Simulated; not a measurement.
## ZrO$_{2}$: energy along a strain

ZrO$_{2}$, Fm-3m, a = 5.116 Å. This isn't the usual stable structure of the compound. The program: PBE, PAW, 420 eV, Γ-centred 8×8×8 mesh on 3 atoms, Gaussian smearing 0.05 eV; no spin polarisation. Cell vectors (Å): 0.000 2.558 2.558; 2.558 0.000 2.558; 2.558 2.558 0.000. The cell is strained by x per cent times the pattern (0 0 1 0 0 0) in the order xx yy zz yz xz xy (engineering shears), with fractional coordinates held. y is the free energy over the start, V0 = 11.157 Å³/atom.

```
x (%) y (meV/atom)
-2.00          7.54
-1.50          4.24
-1.00             ?
-0.50          0.49
 0.00          0.00
 0.50          0.47
 1.00          1.81
 1.50          4.03
 1.75          5.43
 2.00          7.07
```

Problem. Fit y = c2 x² + c3 x³ to the other rows, get the stiffness along the pattern, and predict the missing energy.

Solution. Least squares on the rows shown. y = 1.829 x² − 0.02994 x³. The clamped-ion stiffness p·C·p = 2 × 18.29 eV × 160.2 / 11.157 Å³ = 525 GPa, which is C33 in these axes (C11 of the cubic crystal). At x = -1.00 the fit asked for gives 1.86 meV/atom. The run gave 1.89 meV/atom, so the fit is 0.03 meV/atom too low, within twice the rms miss on the fitted rows (0.02 meV/atom).

Time and hardware: 10 of the runs behind this (PBE single point; inputs of 3 atoms) took 0.71 to 1.8 s of wall time each (median 1.4 s), on 1 to 2 threads of AMD EPYC 7R43 (Zen 3) or Arm Neoverse V2. The hosts were shared with other jobs. The program was a development build.
